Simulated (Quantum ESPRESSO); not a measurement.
Runs of Quantum ESPRESSO 7.5 on CsH. It takes space group Fm-3m (No. 225, cubic). Conventional cell: a = 6.376 Å, b = 6.376 Å, c = 6.376 Å, α = 90.00°, β = 90.00°, γ = 90.00°. Around Cs (site symmetry m-3m) lie 6 H at 3.19 Å. H (site symmetry m-3m) has 6 Cs at 3.19 Å as nearest neighbours. 

| level | potentials or basis | form of the LDA correlation | pressure (GPa) |
| --- | --- | --- | --- |
| LDA | GBRV 1.5 LDA | PZ81 | (a) |
| PBEsol | GBRV 1.5 PBEsol | - | -0.6 |
| BLYP | GBRV 1.5 PBE | - | 1.0 |
| AM05 | GBRV 1.5 PBE | - | 0.1 |
| PBE | GBRV 1.5 PBE | - | 0.2 |
| WC | GBRV 1.5 PBE | - | -0.6 |

Alike in all rows: task dielectric tensor; no spin polarisation; cell as given; k mesh 6 × 6 × 6, shifted; cutoff (eV) 612; smearing fermi-dirac 0.05 eV.

**Question.** Fill in the values left out.

**Answer.** (a) -1.3.

Caveats: the potentials were made for another functional, which shifts forces and pressure (some runs).

Cost: 6 timed runs behind this (inputs of 2 atoms) took 75 to 83 s of wall time each (median 78 s), on one thread of AMD EPYC 7R43 (Zen 3). The hosts were shared with other jobs, which can slow a run.
